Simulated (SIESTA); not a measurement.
# CsBr (Pm-3m) in SIESTA: settings compared, part 2 of 2

SIESTA 5.4.2.

## (4) Band structure, BLYP

The input, CsBr.fdf:

```
SystemName                      CsBr
SystemLabel                     CsBr
NumberOfSpecies                 2
NumberOfAtoms                   2
%block ChemicalSpeciesLabel
  1  55 Cs
  2  35 Br
%endblock ChemicalSpeciesLabel

LatticeConstant                 1.0 Ang
%block LatticeVectors
     4.3256222200     0.0000000000     0.0000000000
     0.0000000000     4.3256222200     0.0000000000
     0.0000000000     0.0000000000     4.3256222200
%endblock LatticeVectors
AtomicCoordinatesFormat         Fractional
%block AtomicCoordinatesAndAtomicSpecies
     0.0000000000     0.0000000000     0.0000000000  1  Cs
     0.5000000000     0.5000000000     0.5000000000  2  Br
%endblock AtomicCoordinatesAndAtomicSpecies

%block kgrid.MonkhorstPack
    6   0   0  0.0
    0   6   0  0.0
    0   0   6  0.0
%endblock kgrid.MonkhorstPack
XC.Functional                   GGA
XC.Authors                      BLYP
PAO.BasisSize                   DZP
PAO.EnergyShift                 0.003 Ry
Mesh.Cutoff                     500 Ry
OccupationFunction              FD
ElectronicTemperature           0.05 eV
MaxSCFIterations                120
SCF.MustConverge                false
SCF.Mixer.Method                Pulay
SCF.Mixer.Weight                0.25
SCF.Mixer.History               8
SCF.DM.Tolerance                5.0e-05
SCF.H.Tolerance                 1.0e-03 eV
WriteForces                     true
Charge.Mulliken                 end
BandLinesScale                  ReciprocalLatticeVectors
%block BandLines
    1    0.000000   0.000000   0.000000  \Gamma
   11    0.000000   0.500000   0.000000  X
   11    0.500000   0.500000   0.000000  M
   15    0.000000   0.000000   0.000000  \Gamma
   18    0.500000   0.500000   0.500000  R
   15    0.000000   0.500000   0.000000  X
    1    0.500000   0.500000   0.000000  M
   11    0.500000   0.500000   0.500000  R
%endblock BandLines
%block PAO.Basis
  Cs 5
  n=5 0 2
    4.715 0.000
  n=6 0 2
    9.500 0.000
  n=5 1 2
    5.784 0.000
  n=6 1 1
    9.500
  n=5 2 1
    7.000
%endblock PAO.Basis
```

Potentials or basis: PseudoDojo 0.4 standard (PBE files), DZP (energy shift 0.003 Ry; two zetas on semicore shells; d shell added on Cs).

The run is started by

```console
> siesta < CsBr.fdf > CsBr.out 2>&1
```

The run converged. Its results:

```
Free energy             : -1063.3396 eV
Pressure                : 1.7 GPa
Band gap on the k mesh  : 4.56 eV, indirect (least direct gap 4.57 eV)
Band gap along the path : 4.56 eV, indirect (least direct gap 4.57 eV)
```

Levels at the corners of the path, in eV from the valence-band top:
| point | band 4 | band 5 | band 6 | band 7 | band 8 | band 9 | band 10 | band 11 | band 12 | band 13 |
| --- | --- | --- | --- | --- | --- | --- | --- | --- | --- | --- |
| Γ | -6.51 | -6.51 | -0.01 | -0.01 | -0.01 | 4.56 | 5.07 | 5.07 | 8.97 | 8.97 |
| X | -6.42 | -6.42 | -1.27 | -0.21 | -0.21 | 5.96 | 7.19 | 8.00 | 8.79 | 8.79 |
| M | -7.05 | -6.36 | -0.56 | -0.56 | 0.00 | 5.31 | 5.55 | 7.17 | 7.17 | 10.98 |
| Γ | -6.51 | -6.51 | -0.01 | -0.01 | -0.01 | 4.56 | 5.07 | 5.07 | 8.97 | 8.97 |
| R | -6.89 | -6.89 | -1.12 | -1.12 | -1.12 | 8.24 | 8.24 | 8.24 | 9.35 | 9.35 |
| X | -6.42 | -6.42 | -1.27 | -0.21 | -0.21 | 5.96 | 7.19 | 8.00 | 8.79 | 8.79 |
| M | -7.05 | -6.36 | -0.56 | -0.56 | 0.00 | 5.31 | 5.55 | 7.17 | 7.17 | 10.98 |
| R | -6.89 | -6.89 | -1.12 | -1.12 | -1.12 | 8.24 | 8.24 | 8.24 | 9.35 | 9.35 |

Caveat: the potentials were made for another functional, which shifts forces and pressure; spin-orbit coupling is left out, which moves the levels of the heavy elements; the basis of atomic orbitals isn't converged, which shifts pressures, moduli and gaps.

## (5) Band structure, vdW-DF-cx

CsBr.fdf, as its differences from that of step 4:

```diff
@@ -26,4 +26,4 @@
 %endblock kgrid.MonkhorstPack
-XC.Functional                   GGA
-XC.Authors                      BLYP
+XC.Functional                   VDW
+XC.Authors                      BH
 PAO.BasisSize                   DZP
@@ -56,3 +56,3 @@
   n=5 0 2
-    4.715 0.000
+    4.696 0.000
   n=6 0 2
@@ -60,3 +60,3 @@
   n=5 1 2
-    5.784 0.000
+    5.726 0.000
   n=6 1 1
```

The run is started by

```console
> siesta CsBr.fdf > CsBr.out 2>&1
```

Hardware: 1 thread of Arm Neoverse V1, shared host.

The run converged. Its results:

| Property | Result |
| --- | --- |
| Free energy | -1066.6988 eV |
| Pressure | -0.9 GPa |
| Band gap on the k mesh | 4.52 eV, indirect (least direct gap 4.53 eV) |
| Band gap along the path | 4.52 eV, indirect (least direct gap 4.53 eV) |

Levels at the corners of the path, in eV from the valence-band top:
```tsv
point	band 6	band 7	band 8	band 9	band 10	band 11
Γ	-0.01	-0.01	-0.01	4.52	5.06	5.06
X	-1.30	-0.21	-0.21	5.94	7.22	7.90
M	-0.58	-0.58	0.00	5.32	5.56	7.18
Γ	-0.01	-0.01	-0.01	4.52	5.06	5.06
R	-1.14	-1.14	-1.14	8.25	8.25	8.25
X	-1.30	-0.21	-0.21	5.94	7.22	7.90
M	-0.58	-0.58	0.00	5.32	5.56	7.18
R	-1.14	-1.14	-1.14	8.25	8.25	8.25
```

Caveat: the potentials were made for another functional, which shifts forces and pressure; spin-orbit coupling is left out, which moves the levels of the heavy elements; the basis of atomic orbitals isn't converged, which shifts pressures, moduli and gaps.

## (6) The reference run

An earlier run on the cell as given: functional PBEsol; potentials or basis PseudoDojo 0.4 standard (PBEsol files); basis DZP (energy shift 0.003 Ry; two zetas on semicore shells; d shell added on Cs); grid cutoff 500 Ry; energy shift 0.003 Ry; k mesh 6 × 6 × 6; occupations fermi-dirac, width 0.05 eV; no spin polarisation.

* Pressure: -1.0 GPa
* Band gap on the k mesh: 4.31 eV, indirect (least direct gap 4.32 eV)
* Hirshfeld charges: Cs +0.24; Br -0.24 e
* Voronoi charges: Cs +0.27; Br -0.27 e

## (7) Summary

| task | level | potentials or basis | cell | k mesh | wannier functions | bands left out below | projections | wannier mesh | gap on the mesh (eV) | pressure (GPa) |
| --- | --- | --- | --- | --- | --- | --- | --- | --- | --- | --- |
| Wannier functions | LDA | PseudoDojo 0.4 standard (LDA files), TZP (energy shift 0.003 Ry; two zetas on semicore shells; d shell added on Cs) | atoms moved at random, drawn with an rms of 0.05 Å | 4 × 4 × 4 | 3 | 5 | ["Br:p"] | 4 × 4 × 4 | 4.09 | -2.2 |
| band structure | AM05 | PseudoDojo 0.4 standard (PBEsol files), DZP (energy shift 0.003 Ry; two zetas on semicore shells; d shell added on Cs) | as given | 6 × 6 × 6 | - | - | - | - | 4.47 | -0.1 |
| band structure | BLYP | PseudoDojo 0.4 standard (PBE files), DZP (energy shift 0.003 Ry; two zetas on semicore shells; d shell added on Cs) | as given | 6 × 6 × 6 | - | - | - | - | 4.56 | 1.7 |
| band structure | vdW-DF-cx | PseudoDojo 0.4 standard (PBE files), DZP (energy shift 0.003 Ry; two zetas on semicore shells; d shell added on Cs) | as given | 6 × 6 × 6 | - | - | - | - | 4.52 | -0.9 |
| single point | PBEsol | PseudoDojo 0.4 standard (PBEsol files), DZP (energy shift 0.003 Ry; two zetas on semicore shells; d shell added on Cs) | as given | 6 × 6 × 6 | - | - | - | - | 4.31 | -1.0 |

Alike in all rows: no spin polarisation; smearing fermi-dirac 0.05 eV; grid cutoff 500 Ry; energy shift 0.003 Ry.

Caveats: spin-orbit coupling is left out, which moves the levels of the heavy elements; the basis of atomic orbitals isn't converged, which shifts pressures, moduli and gaps; the potentials were made for another functional, which shifts forces and pressure (some runs).

Total energies depend on the potentials used, so only differences within one code and one set of settings carry meaning.
